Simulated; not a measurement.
Runs of the program on InP. The structure is hexagonal, space group P6_3mc (No. 186). Conventional cell: a = 4.168 Å, b = 4.168 Å, c = 6.840 Å, α = 90.00°, β = 90.00°, γ = 120.00°. In (site symmetry 3m) is surrounded by 4 P at 2.55 to 2.56 Å. P (site symmetry 3m) has 4 In at 2.55 to 2.56 Å as nearest neighbours. Measurements of this composition are mostly on another form, of space group No. 216.

```csv
task,level,cell,k mesh,smearing,atoms under strain,gap on the mesh (eV),pressure (GPa),relaxed volume (Å³/atom)
elastic constants,PBE,as given,5 × 5 × 3,fixed,relaxed,0.65,1.8,-
single point,PBE,as given,7 × 7 × 4,gaussian 0.03 eV,-,0.66,1.7,-
relaxation of cell and atoms,PBEsol+D3(BJ),relaxed,7 × 7 × 4,fermi-dirac 0.05 eV,-,0.79,0.0,24.67
single point,PBE,as given,7 × 7 × 4,gaussian 0.029 eV,-,0.66,1.7,-
relaxation of cell and atoms,PBEsol+D4,relaxed,7 × 7 × 4,fermi-dirac 0.05 eV,-,0.73,0.0,(b)
single point,LDA,as given,7 × 7 × 4,gaussian 0.05 eV,-,(a),-2.6,-
relaxation of cell and atoms,BLYP+D3(BJ),relaxed,7 × 7 × 4,fermi-dirac 0.05 eV,-,0.50,0.0,25.80
elastic constants,LDA,as given,5 × 5 × 3,fixed,relaxed,0.41,-2.6,-
relaxation of cell and atoms,BLYP+D4,relaxed,7 × 7 × 4,fermi-dirac 0.05 eV,-,0.44,0.0,26.07
```

Alike in all rows: potentials or basis built-in PAW; no spin polarisation; cutoff (eV) 420.

Fill in the values left out.

(a) 0.42; (b) 24.94.

Caveats: odd divisions of the mesh miss points on the zone boundary, where band edges often lie, so the gap on the mesh can be too wide; spin-orbit coupling is left out, which moves the levels of the heavy elements; the PAW data sets come from PBE, with cores solved anew for the run's functional, which leaves a small shift of forces and pressure (some runs); the plane-wave basis is chosen anew once the cell has moved, so the energies of steps on either side of that aren't comparable (some runs).

A k mesh can miss the band edges, and the runs leave out spin-orbit coupling on In.

Run times: 9 timed runs behind this (inputs of 4 atoms) needed 5.3 s to 2.4 min of wall time each (median 23 s), on 2 threads of AMD EPYC (Zen 3). Among them: LDA single point, 5.3 s; PBE single point (2 runs), 6 to 7.5 s each; BLYP+D3(BJ) cell relaxation, 23 s; PBEsol+D4 cell relaxation, 28 s; PBE elastic-constant run, 1.8 min; LDA elastic-constant run, 2.4 min. Launch command: `dft run input.yaml --threads 2 --pin off --max-ram 5632MiB --backend cpu --events-out ev --progress --plain --runs-dir out`. Each time covers all that its run computed. The hosts were shared with other jobs. The program was a development build.
